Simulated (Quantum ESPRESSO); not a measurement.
**NaTiO2: projected density of states with PBEsol**

Crystal: NaTiO2.

```
Ti Na O
1.0
     1.50659    0.86983    5.39905
    -1.50659    0.86983    5.39905
     0.00000   -1.73966    5.39905
Ti Na O
1 1 2
Cartesian
  0.0000 0.0000 8.0986
  0.0000 0.0000 0.0000
  0.0000 0.0000 3.8257
  0.0000 0.0000 12.3714
```

The cell comes from a database or a generator and needn't be the stable form of this composition.

| Quantity | Value |
| --- | --- |
| Program | Quantum ESPRESSO 7.5 |
| Task | projected density of states |
| Functional | PBEsol |
| Potentials or basis | GBRV 1.5 PBEsol |
| Cutoff | 612 eV |
| Density cutoff | 4898 eV |
| k mesh | 8 × 8 × 8 |
| Occupations | fermi-dirac, width 0.05 eV |
| Spin | no spin polarisation |
| Hubbard projectors | ortho-atomic |
| Mixing beta | 0.5 |
| Most SCF iterations | 120 |
| SCF threshold | 8e-10 Ry |
| Dos occupations | tetrahedra_opt |

```
Pressure               : -3.4 GPa
Largest force          : 0.044 eV/Å
Band gap on the k mesh : none (metal or under the smearing width)
Loewdin charges        : Ti +1.31; Na +0.72; O -0.92 e
```

Forces on the atoms (eV/Å):
```
Ti   0.000  0.000  0.000
Na   0.000  0.000  0.000
O    0.000  0.000 -0.044
O    0.000  0.000  0.044
```

Stress tensor (GPa, compression positive):
```
-5.84  0.00  0.00
 0.00 -5.84  0.00
 0.00  0.00  1.60
```

Levels at points of the mesh, in eV from the Fermi level:
```csv
k point,band 13,band 14,band 15,band 16,band 17,band 18,band 19,band 20,band 21,band 22
"(0.00, 0.00, 0.00)",-5.90,-4.18,-3.73,-3.73,0.19,0.19,0.82,1.96,3.04,3.04
"(0.00, 0.00, -0.50)",-5.85,-5.67,-4.94,-4.53,-0.45,1.46,1.52,3.15,3.37,6.96
"(0.00, -0.50, -0.50)",-5.67,-5.55,-4.69,-4.54,-0.73,1.46,1.54,3.35,3.39,5.31
"(-0.50, -0.50, -0.50)",-5.86,-5.45,-3.80,-3.80,0.20,0.20,0.87,3.09,3.09,3.79
```

States per cell in windows of 1 eV (zero at the Fermi level; states under -8 eV left out):
```tsv
from (eV)	total	Ti#1 d wfc4	O#3 p wfc2	O#4 p wfc2	Na#2 s wfc3	Ti#1 s wfc3	O#3 s wfc1
-8.0	1.26	0.18	0.45	0.45	0.05	0.09	0.01
-7.0	3.02	0.38	1.19	1.19	0.07	0.09	0.02
-6.0	4.20	0.63	1.71	1.71	0.02	0.04	0.01
-5.0	3.27	0.11	1.53	1.53	0.02	0.01	0.01
-4.0	0.13	0.00	0.06	0.06	0.00	0.00	0.00
-3.0	0.00	0.00	0.00	0.00	0.00	0.00	0.00
-2.0	0.00	0.00	0.00	0.00	0.00	0.00	0.00
-1.0	0.95	0.79	0.06	0.06	0.01	0.01	0.00
0.0	2.71	2.36	0.13	0.13	0.01	0.01	0.00
1.0	2.15	1.96	0.08	0.08	0.01	0.00	0.00
2.0	1.59	1.04	0.10	0.10	0.19	0.01	0.06
3.0	2.57	1.83	0.26	0.26	0.08	0.02	0.04
4.0	0.38	0.05	0.04	0.04	0.17	0.03	0.02
5.0	0.86	0.06	0.05	0.05	0.36	0.08	0.02
6.0	0.87	0.03	0.03	0.03	0.20	0.13	0.01
7.0	1.41	0.02	0.04	0.04	0.22	0.22	0.01
```

It took 2.2 min on 2 MPI ranks on Arm Neoverse V2, with other jobs on the host, peak memory 0.32 GiB a rank.

Caveat: an odd number of electrons without spin polarisation forces a metal; a magnetic or distorted state may lie lower; semilocal functionals often make such compounds metallic where correlation or magnetic order opens a gap, which also shifts bond lengths.
